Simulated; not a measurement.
# Telling polymorphs of LiNbO₃ apart by Nb-93

Method: Kohn–Sham DFT, PBE, plane waves and PAW, scalar-relativistic, 420 eV cutoff. Q(Nb-93) = -320.0 mb, I = 9/2. The cells come from the COD, with the atoms relaxed (PBE, cell held). Calculated pressures reach 3 GPa in size in them. Spin–orbit coupling is left out.

Q: A calculated Nb-93 parameter set reads: |C_Q| = 58.4 MHz, η = 0.00. Which structure does it belong to?
A. R3c, 10 atoms in the cell run; Nb site: 6 O at 1.88–2.14 Å
B. R-3, 10 atoms in the cell run; Nb site: 6 O at 1.89–2.14 Å

A: B. LiNbO3 in R-3 gives |C_Q| = 58.4 MHz, η = 0.00; there Nb has 6 O at 1.89–2.14 Å. LiNbO3 in R3c gives |C_Q| = 27.0 MHz, η = 0.00; there Nb has 6 O at 1.88–2.14 Å.

Timing: of two timed runs behind this, the shorter took 17 s of wall time and the longer 23 s, on 4 threads of Intel Xeon Platinum 8259CL (Skylake/Cascade Lake) or Intel Xeon Platinum 8488C (Sapphire Rapids). Shared hosts; development build.
